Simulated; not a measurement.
Crystal: CrSBr.

```
Br Cr S
1.0
     3.54046    0.00000    0.00000
     0.00000    4.75547    0.00000
     0.00000    0.00000    8.39404
Br Cr S
2 2 2
Cartesian
  1.7702 2.3777 2.8040
  0.0000 0.0000 5.5901
  0.0000 2.3777 1.0178
  1.7702 0.0000 7.3762
  0.0000 0.0000 0.5918
  1.7702 2.3777 7.8023
```

The cell is a database's computed one.

```yaml
Program: an electronic-structure code
Task: relaxation of cell and atoms
Functional: RPBE
Dispersion: D4
Potentials_or_basis: built-in PAW
Cutoff: "420 eV (not typed: the program's choice for these potentials)"
k_mesh: 8 × 6 × 3
Occupations: fermi-dirac, width 0.05 eV
Spin: collinear spin, ferromagnetic start
Starting_moments: "[0.0, 0.0, 3.0, 3.0, 0.0, 0.0] μB"
```

At the start: volume 23.55 Å³/atom.

Task: How do energy, volume and symmetry change on relaxing?

Result: It ends after 7 steps and the volume is 21.36 Å³/atom (-9.3 %); space group Pmmn (No. 59, to 0.05 Å); moment 6.00 μB per cell.

Step by step:
| step | energy change (eV) | largest force (eV/Å) | volume (Å³) |
| --- | --- | --- | --- |
| 1 | 0.0000 | 0.2024 | 141.33 |
| 2 | -0.0621 | 0.1293 | 131.53 |
| 3 | -0.0782 | 0.0620 | 129.80 |
| 4 | -0.0821 | 0.0225 | 128.65 |
| 5 | -0.0829 | 0.0080 | 128.35 |
| 6 | -0.0831 | 0.0016 | 128.16 |
| 7 | -0.0807 | 0.0022 | 128.16 |

Final structure:
```
CELL_PARAMETERS angstrom
3.48224 0.00000 0.00000
0.00000 4.67560 0.00000
0.00000 0.00000 7.87119
ATOMIC_POSITIONS crystal
Br 0.50000 0.50000 0.35465
Br 0.00000 0.00000 0.64535
Cr 0.00000 0.50000 0.12748
Cr 0.50000 0.00000 0.87252
S 0.00000 0.00000 0.07643
S 0.50000 0.50000 0.92357
```

Caveat: the plane-wave basis is chosen anew once the cell has moved, so the energies of steps on either side of that aren't comparable; only a ferromagnetic start was run, and an antiferromagnetic order may lie lower in energy; the PAW data sets come from PBE, with cores solved anew for the run's functional, which leaves a small shift of forces and pressure.

Cost: the RPBE+D4 cell relaxation behind this (6 atoms in its input) took 53 s of wall time on 2 threads of Intel Xeon Platinum 8488C (Sapphire Rapids), with a peak memory of 0.69 GiB. Launch command: `dft run input.yaml --threads 2 --pin off --max-ram 5632MiB --backend cpu --events-out ev --progress --plain --runs-dir out`. The host was shared with other jobs. The program was a development build.
